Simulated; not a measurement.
## C on a N site in GaN

Method: DFT PBE, scalar-relativistic, plane waves, PAW. Settings: 420 eV cutoff, 2×2×2 k-mesh, shifted by half a step, Gaussian smearing of 0.01 eV, collinear spin in charge 0 alone.

Host crystal, relaxed:

```
Ga N
1.0
     3.21837    0.00000    0.00000
    -1.60919    2.78719    0.00000
     0.00000    0.00000    5.24317
Ga N
2 2
Direct
  0.66667 0.33333 0.49913
  0.33333 0.66667 0.99913
  0.66667 0.33333 0.87587
  0.33333 0.66667 0.37587
```

Supercell of 36 atoms, rows in host cell vectors: -1 -2 -1; -1 1 -1; 2 1 -1. Atoms relax at the host's cell from a start displaced at random by 0.06 Å near the defect, so other minima may exist. The cell is small, so energies carry finite-size errors of tenths of an eV. The host's Kohn–Sham gap is 1.71 eV. Atoms are taken from and returned to the elements' standard states. Charged cells are corrected for image charges with the computed static dielectric tensor (mean 10.9) and aligned with the host's potential at far atoms (alignment terms reach 0.02 eV). No band-filling term is added, and the Fermi level counts from the host's valence band top.

Defect: C on a N site at (0.667, 0.333, 0.876) of the host cell.

Question: What is the formation energy of the neutral defect?

Answer: 3.44 eV.

Question: Does the neutral defect carry a moment, and how do its surroundings relax?

Answer: It changes the cell's moment by 1.00 μB. The nearest neighbours before are 3 Ga at 1.97 Å, 1 Ga at 1.98 Å; after relaxation the atoms near the site are 1 Ga at 1.96 Å, 2 Ga at 1.98 Å, 1 Ga at 1.99 Å; the largest move is 0.03 Å.

Question: Charges 0, -1 were computed. Which is stable where in the gap?

Answer: Among the charges computed the stable one is 0 at the valence band top, changing to -1 at 0.42 eV. In charge 0 the cell has partly filled bands: a level of the defect may be part filled, the carrier may sit in the host's bands, or levels may cross between the k points, so transitions that involve it are doubtful. Levels between neighbouring charges: (0/-1) 0.42 eV.

Cost: 3 runs of about 89 core-minutes in all, on AMD EPYC (Zen 3) (shared hosts).